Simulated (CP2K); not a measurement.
Runs of CP2K 2026.2 on BW. The structure is orthorhombic, space group Cmcm (No. 63). The conventional cell has a = 3.162 Å, b = 8.482 Å, c = 3.095 Å, α = 90.00°, β = 90.00°, γ = 90.00°. W (site symmetry m2m) has 7 B at 2.32 to 2.50 Å as nearest neighbours. Around B (site symmetry m2m) lie 2 B at 1.86 Å. The cell comes from a database or a generator and needn't be the stable form of this composition.

```tsv
task	level	points a segment of the path (NPOINTS)	bands added on the path	gap on the mesh (eV)	pressure (GPa)	largest force (eV/Å)
single point	OLYP	-	-	none	-7.3	0.08
single point	BLYP	-	-	none	(a)	0.13
single point	PBE	-	-	none	1.2	0.03
band structure	LDA	6	6	none	(d)	(b)
band structure	PBEsol	6	6	none	-4.4	0.08
single point	PW91	-	-	none	(c)	0.05
band structure	M06-L	6	6	none	-3.9	0.17
```

Alike in all rows: potentials or basis POTENTIAL_UZH W GTH-PBE-q14, B GTH-PBE-q3; TZVP-MOLOPT-PBE-GTH basis; no spin polarisation; cell as given; k mesh 9 × 9 × 9; smearing fermi-dirac 0.05 eV.

Question: Estimate the missing entries.

Answer: (a) 12.4; (b) 0.10; (c) 2.3; (d) -6.7.

Caveats: the basis of atomic orbitals isn't converged, which shifts pressures, moduli and gaps; the potentials were made for another functional, which shifts forces and pressure (some runs); spin-orbit coupling is left out, which moves the levels of the heavy elements (some runs).

A k mesh can miss the band edges, and the runs leave out spin-orbit coupling on W.

A gap of «none» marks a metal or a gap under the smearing width.

Wall time of the runs with 4 atoms in the input: LDA band structure, 2.9 min; PBEsol band structure, 3 min; PW91 single point, 3.2 min; PBE single point, 3.2 min; OLYP single point, 3.5 min; BLYP single point, 3.8 min; M06-L band structure, 7.1 min. They ran on one thread of Arm Neoverse V1. Launch command of the longest: `OMP_NUM_THREADS=1 cp2k.psmp -i bw_bands.inp -o bw_bands.out`. The times give a sense of scale, and aren't a controlled comparison. The hosts were shared with other jobs.
